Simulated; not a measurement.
Theory: DFT PBE, scalar-relativistic, plane waves, PAW. All cells share a 420 eV cutoff and Γ-centred k meshes spaced at most about 0.3 Å⁻¹ (about 0.25 or finer for metals, 2π included). No spin polarisation.

All energies are static (0 K, no zero-point motion).

Compare these two cells of Hf2S, each relaxed at this level.

A. Space group I4/mcm (No. 140), tetragonal, a = 6.155 Å, c = 5.736 Å. Hf is surrounded by 4 S at 2.71 Å, 1 Hf at 2.86 Å, 6 Hf at 3.24–3.25 Å and 4 Hf at 3.51 Å; S is surrounded by 8 Hf at 2.71 Å and 2 S at 2.87 Å.

B. Space group P6_3/mmc (No. 194), hexagonal, a = 3.388 Å, c = 11.805 Å. Hf is surrounded by 3 S at 2.63 Å, 3 Hf at 3.08 Å and 7 Hf at 3.39–3.53 Å; around S lie 6 Hf at 2.63 Å.

Question: Which would you expect to be lower, and how large is the difference?

Answer: B is lower, by 157 meV/atom. A has space group I4/mcm (No. 140), 18.1 Å³/atom and no gap on its mesh; B has space group P6_3/mmc (No. 194), 19.6 Å³/atom and no gap. Counting S atoms around Hf (those within 1.25 times the shortest such distance or 1.15 times the sum of covalent radii), A has Hf 4 and B has Hf 3. The lower one is the more open, so pressure narrows the difference. Origin: A, invented; B, reached from a Materials Project cell. Checks on B: no imaginary mode at Γ (other wave vectors untested).

These runs have no spin–orbit coupling, which can matter for Hf. Cells relaxed within their symmetry can be saddle points.
